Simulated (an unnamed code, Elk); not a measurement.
# YAu by two all-electron programs

```
Y Au
1.0
     3.55900    0.00000    0.00000
     0.00000    3.55900    0.00000
     0.00000    0.00000    3.55900
Y Au
1 1
Direct
  0.50000 0.50000 0.50000
  0.00000 0.00000 0.00000
```

Atom numbers follow the list: Y1, Au2.

Conventional cell: a = 3.559 Å, b = 3.559 Å, c = 3.559 Å, α = 90.00°, β = 90.00°, γ = 90.00°. Y (atom 1) has 8 Au at 3.08 Å as nearest neighbours. Au (atom 2) is surrounded by 8 Y at 3.08 Å.

The cell is COD entry 1510318, as deposited and not checked against the literature; nothing was relaxed.

No spin–orbit coupling, which matters for the heavy atoms here.

Methods: DFT, PBE, all-electron LAPW, scalar-relativistic (unnamed code); DFT, PBE, all-electron APW+lo, Dirac cores, scalar-relativistic bands (Elk 11.2.3 with local patches).

For LAPW: a Γ-centred 10×10×10 k mesh, Fermi–Dirac smearing of 0.05 eV, basis error target 1 meV/atom, no spin polarisation. Elk uses a Γ-centred 9×9×9 k mesh, Fermi–Dirac smearing of 0.0816 eV, R·Kmax = 8 on the mean sphere radius, lmax = 10.

Levels are in eV from the Fermi level of each run, named by the unnamed code's filling and matched by band index.

(1) Give the gap or its absence and band levels at some symmetry points as each program finds them.

(2) How closely do the listed levels (all under 8 eV) agree, and where least?

Results:

(1) Gap: none: bands cross the Fermi level, a metal.
```json
{"quantity": "third level below zero at M (0.500, 0.500, 0.000)", "unnamed code": "-4.994", "Elk": "-4.965", "difference": "+0.029"}
{"quantity": "highest filled level at M (0.500, 0.500, 0.000)", "unnamed code": "-2.769", "Elk": "-2.744", "difference": "+0.025"}
{"quantity": "lowest empty level at M (0.500, 0.500, 0.000)", "unnamed code": "0.220", "Elk": "0.243", "difference": "+0.023"}
{"quantity": "third empty level at M (0.500, 0.500, 0.000)", "unnamed code": "1.435", "Elk": "1.467", "difference": "+0.032"}
{"quantity": "third level below zero at Γ (0.000, 0.000, 0.000)", "unnamed code": "-4.444", "Elk": "-4.418", "difference": "+0.026"}
{"quantity": "lowest empty level at Γ (0.000, 0.000, 0.000)", "unnamed code": "0.912", "Elk": "0.942", "difference": "+0.030"}
{"quantity": "third empty level at Γ (0.000, 0.000, 0.000)", "unnamed code": "4.474", "Elk": "4.531", "difference": "+0.057"}
{"quantity": "third level below zero at X (0.000, 0.500, 0.000)", "unnamed code": "-3.326", "Elk": "-3.303", "difference": "+0.023"}
{"quantity": "highest filled level at X (0.000, 0.500, 0.000)", "unnamed code": "-0.010", "Elk": "0.024", "difference": "+0.034"}
{"quantity": "lowest empty level at X (0.000, 0.500, 0.000)", "unnamed code": "1.373", "Elk": "1.412", "difference": "+0.039"}
{"quantity": "third empty level at X (0.000, 0.500, 0.000)", "unnamed code": "3.937", "Elk": "4.000", "difference": "+0.063"}
```

(2) On average within 35 meV; the largest difference is 63 meV, for the third empty level at X (0.000, 0.500, 0.000). Mesh, smearing or basis can differ between the runs, so the differences give a measure of numerical error and don't rank the programs.

Wall times with 2 atoms in the input: unnamed code, 33 s on one thread (processor not recorded). Some hosts were shared, so the times are rough. The unnamed code was a development build.
